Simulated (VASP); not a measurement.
A run of VASP 6.6.1 is set up as follows.

File INCAR:

```
SYSTEM = AlGaN2
PREC     = Accurate       ! precision mode
ENCUT    = 520            ! plane-wave cutoff, eV
EDIFF    = 1E-8           ! SCF threshold, eV
ISMEAR   = 0              ! smearing method
SIGMA    = 0.02           ! smearing width, eV
LREAL    = .False.        ! projectors in reciprocal space
LASPH    = .True.         ! aspherical terms in the spheres
NELM     = 100            ! most SCF steps
ALGO     = Normal         ! electronic algorithm
ISIF     = 2              ! what is computed and relaxed
LWAVE    = .False.        ! write WAVECAR
LCHARG   = .False.        ! write CHGCAR
GGA      = CA             ! functional
LEPSILON = .True.         ! dielectric tensor by DFPT
KPAR     = 4
```

KPOINTS

```
Automatic mesh
0
Gamma
  10 10 6
  0 0 0
```

POSCAR

```
AlGaN2
1.0
    3.1452826441      0.0000000000      0.0000000000
   -1.5726413220      2.7238946718      0.0000000000
    0.0000000000      0.0000000000      5.0968937300
Ga Al N
1 1 2
Direct
    0.6666666667      0.3333333333      0.4971742100
    0.0000000000      0.0000000000      0.9992637700
    0.0000000000      0.0000000000      0.6281583900
    0.6666666667      0.3333333333      0.1118036400
```

Potentials or basis: VASP PAW LDA potentials, release 64 (Ga_d, Al, N).

Launch:

```sh
$ cat potpaw_LDA.64/Ga_d/POTCAR potpaw_LDA.64/Al/POTCAR potpaw_LDA.64/N/POTCAR > POTCAR
$ mpirun -np 4 vasp_std > vasp.out
```

**Question.** Predict the electronic dielectric tensor (diagonal).

**Answer.** 5.03, 5.03, 5.19.

**Question.** Estimate the Born charges (mean of the diagonal).

**Answer.** Ga +2.59; Al +2.60; N -2.65, -2.54 e.

**Question.** Predict the band gap on the k mesh.

**Answer.** 2.90 eV, direct.

Born effective charge tensors (e):
atom 1, Ga
```
2.60 0.00 0.00
0.00 2.60 0.00
0.00 0.00 2.58
```
atom 2, Al
```
2.50 0.00 0.00
0.00 2.50 0.00
0.00 0.00 2.80
```
atom 3, N
```
-2.63  0.00  0.00
 0.00 -2.63  0.00
 0.00  0.00 -2.67
```
atom 4, N
```
-2.46  0.00  0.00
 0.00 -2.46  0.00
 0.00  0.00 -2.70
```

A hybrid or GW would open this gap; LDA tends to underestimate it.

Run time: the VASP run behind this (4 atoms in its input) took 3.3 min of wall time on 4 MPI ranks of Intel Xeon Platinum 8259CL (Skylake/Cascade Lake). The host was shared with other jobs.
